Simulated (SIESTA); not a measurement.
Crystal: SnP.

```
Sn P
1.0
    -1.92034    1.92034    3.03504
     1.92034   -1.92034    3.03504
     1.92034    1.92034   -3.03504
Sn P
1 1
Cartesian
  0.0000 0.0000 0.0037
  0.0000 0.0000 3.4684
```

The cell comes from a database or a generator and needn't be the stable form of this composition.

Base run:

```yaml
Program: SIESTA 5.4.2
Functional: PBE
Potentials_or_basis: PseudoDojo 0.4 standard (PBE files)
Basis: DZP (energy shift 0.002 Ry)
Grid_cutoff: 500 Ry
Energy_shift: 0.002 Ry
k_mesh: 10 × 10 × 10
Occupations: fermi-dirac, width 0.05 eV
Spin: no spin polarisation
```

Its results: band gap on the k mesh none (metal or under the smearing width); pressure 3.0 GPa; largest force 0.169 eV/Å.

Problem. The run is repeated on the same cell with these changes: functional from PBE to vdW-DF2; potentials or basis from PseudoDojo 0.4 standard (PBE files) to PseudoDojo 0.5 standard (PBE files). What comes out?

Solution. Band gap on the k mesh none (metal or under the smearing width); pressure 11.3 GPa; largest force 0.193 eV/Å.

Caveats: semicore shells carry a single zeta, which can move pressures by several GPa and volumes by a few percent; the basis of atomic orbitals isn't converged, which shifts pressures, moduli and gaps; the potentials were made for another functional, which shifts forces and pressure (some runs); spin-orbit coupling is left out, which moves the levels of the heavy elements (some runs).

Wall times with 2 atoms in the input: PBE single point, 94 s; vdW-DF2 band structure, 2.4 min. They ran on one thread of Arm Neoverse N1. This isn't a like-for-like benchmark. The hosts were shared with other jobs.
